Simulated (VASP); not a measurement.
## BIr under changes of volume

One of the cells (10.689 Å³/atom); the others are scaled copies at fixed shape and fractional positions:

```xyz
2
Lattice="3.0210 0.0000 0.0000 -1.5105 2.6163 0.0000 0.0000 0.0000 2.7047" Properties=species:S:1:pos:R:3 pbc="T T T"
Ir    1.5105    0.8721    0.0000
B     0.0000    0.0000    1.3523
```

The cell comes from a database or a generator and needn't be the stable form of this composition.

- Program: VASP 6.6.1
- Functional: PBEsol
- Potentials or basis: VASP PAW PBE potentials, release 64 (Ir, B)
- Cutoff: 520 eV
- k mesh: 8 × 8 × 8
- Occupations: fermi-dirac, width 0.05 eV
- Spin: no spin polarisation

```tsv
volume (Å³/atom)	energy over the lowest point (meV/atom)	pressure (GPa)
10.261	?	?
10.475	4.67	7.1
10.689	0.00	-0.1
10.903	4.32	-6.4
11.116	16.71	-12.1
```

Problem. What does the run at 10.261 Å³/atom give?

Solution. Energy over the lowest point 19.40 meV/atom; pressure 15.1 GPa.

Worked out: A Birch-Murnaghan fit of order 2 (a polynomial in V^(-2/3)) to the other rows has its minimum at 10.69 Å³/atom with B0 = V·E''(V) = 336 GPa at fixed shape and positions, which overstates the stiffness. It gives 19.29 meV/atom at 10.261 Å³/atom, against the run's 19.40, and -dE/dV = 14.9 GPa, against 15.1.

Energies are extrapolated to zero smearing.

Caveats: the PAW data sets were made with another functional, which shifts forces and pressure a little.

Time and hardware: 5 timed runs behind this (PBEsol equation of state; inputs of 2 atoms) took 7.6 to 9.5 s of wall time each (median 8.6 s), on one MPI rank of Intel Xeon Platinum 8488C (Sapphire Rapids). Launch command: `mpirun -np 1 vasp_std > vasp.out`. The hosts were shared, so the times are rough.
